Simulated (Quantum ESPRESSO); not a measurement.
## CrBrO under changes of volume

One of the cells (17.396 Å³/atom); the others are scaled copies at fixed shape and fractional positions:

```xyz
6
Lattice="3.2320 0.0000 0.0000 0.0000 3.8630 0.0000 0.0000 0.0000 8.3600" Properties=species:S:1:pos:R:3 pbc="T T T"
Br    1.6160    0.0000    5.6848
Br    0.0000    1.9315    2.6752
Cr    0.0000    0.0000    7.5073
Cr    1.6160    1.9315    0.8527
O     1.6160    0.0000    0.2926
O     0.0000    1.9315    8.0674
```

* Program: Quantum ESPRESSO 7.5
* Functional: PBE
* Potentials or basis: SSSP 1.3 efficiency PBE
* Cutoff: 748 eV
* Density cutoff: 5987 eV
* k mesh: 8 × 7 × 4
* Occupations: fermi-dirac, width 0.05 eV
* Spin: collinear spin, ferromagnetic start
* Starting moments: [0.0, 0.0, 3.0, 3.0, 0.0, 0.0] μB

```csv
volume (Å³/atom),energy over the lowest point (meV/atom),pressure (GPa),gap on the mesh (eV)
16.352,79.89,14.0,0.31
16.700,52.42,10.9,0.29
17.048,31.50,8.1,0.28
17.396,16.27,5.6,0.27
17.744,?,?,?
18.092,1.10,1.3,0.24
18.440,0.00,-0.6,0.23
```

What does the run at 17.744 Å³/atom give?

Energy over the lowest point 6.37 meV/atom; pressure 3.3 GPa; gap on the mesh 0.26 eV.

Worked out: A Birch-Murnaghan fit of order 3 (a polynomial in V^(-2/3)) to the other rows has its minimum at 18.36 Å³/atom with B0 = V·E''(V) = 94 GPa and B' = 4.7 at fixed shape and positions, which overstates the stiffness. It gives 6.36 meV/atom at 17.744 Å³/atom, against the run's 6.37, and -dE/dV = 3.5 GPa, against 3.3. A straight line through the other rows of the gap, of slope -0.652 eV per unit of ln V, gives 0.25 eV, against the run's 0.26.

Energies are extrapolated to zero smearing.

Caveats: an odd mesh through Γ misses points on the zone boundary, where band edges often lie; this functional lacks dispersion, which binds the layers, so the pressure and a relaxed spacing across them are unreliable; only a ferromagnetic start was run, and an antiferromagnetic order may lie lower in energy. Spin-orbit coupling on Br is left out.

Timing: 7 timed runs behind this (PBE single point; inputs of 6 atoms) took 2.4 to 2.8 min of wall time each (median 2.5 min), on 2 MPI ranks of Intel Xeon 6975P-C (Granite Rapids). Launch command: `OMP_NUM_THREADS=1 mpirun -n 2 pw.x -nk 2 -in pw.in > pw.out`. The hosts were shared with other jobs, which can slow a run.
